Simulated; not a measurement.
# Turning moments in MnCo (Pm-3m)

```
Mn Co
1.0
     2.85360    0.00000    0.00000
     0.00000    2.85360    0.00000
     0.00000    0.00000    2.85360
Mn Co
1 1
Direct
  0.00000 0.00000 0.00000
  0.50000 0.50000 0.50000
```

The source of the geometry is a structure from the Materials Project; atoms and cell stay fixed.

The runs share PBE, 13×13×13 k mesh, Fermi–Dirac smearing of 0.1 eV. PAW means the program on its default frozen-core files; LAPW is all-electron LAPW. Site moments are integrated in spheres about the atoms, whose radii differ between the methods. Start moments of the first PAW run (μB): Mn1 2.8, Co2 1.3.

The runs use spinors without spin–orbit coupling. In the held states a penalty keeps the direction of every atom that starts with a moment, the untilted ones along z, with sizes free, and the energy is taken at the target. Energies count from the run that starts parallel.

```csv
state,ΔF PAW (meV/atom),ΔF LAPW (meV/atom),"largest moment, PAW (μB)","size of M, PAW (μB/cell)",directions kept
parallel moments on spinors,0.0,0.0,2.75,4.03,yes
Co2 tilted by 45° from z and held,+35.3,+35.6,2.84,?,yes
Co2 tilted by 90° from z and held,?,–,2.98,3.29,yes
start Mn1↑ Co2↓ on spinors,0.0,0.0,2.75,4.03,no
```

**Question.** Give the missing entry: row "Co2 tilted by 90° from z and held", column "ΔF PAW (meV/atom)".

**Answer.** +155.0.

**Question.** Give the missing entry: row "Co2 tilted by 45° from z and held", column "size of M, PAW (μB/cell)".

**Answer.** 3.90.

For the state «Co2 tilted by 45° from z and held», by PAW: Site moments (μB): Mn1 (0.00, 0.00, 2.84); Co2 (0.92, 0.00, 0.92). Cell moment 3.90 μB.

The runs typed with the search for lower states off end where their start leads. These are results for the start and cell typed. The real compound can order otherwise, in a larger cell, or not at all, since semilocal functionals at zero temperature often overstate magnetism. Left out because it didn't converge or finish: PAW, Co2 tilted by 135° from z and held.

Run times: 7 timed runs behind this (inputs of 2 atoms) needed 10 s to 3.3 min of wall time each (median 33 s), on 2 threads of Arm Neoverse V2. Launch command: `dft run input.yaml --threads 2 --pin off --max-ram 4096MiB --backend cpu --events-out ev --progress --plain --runs-dir out`. The hosts were shared, and the program was a development build.
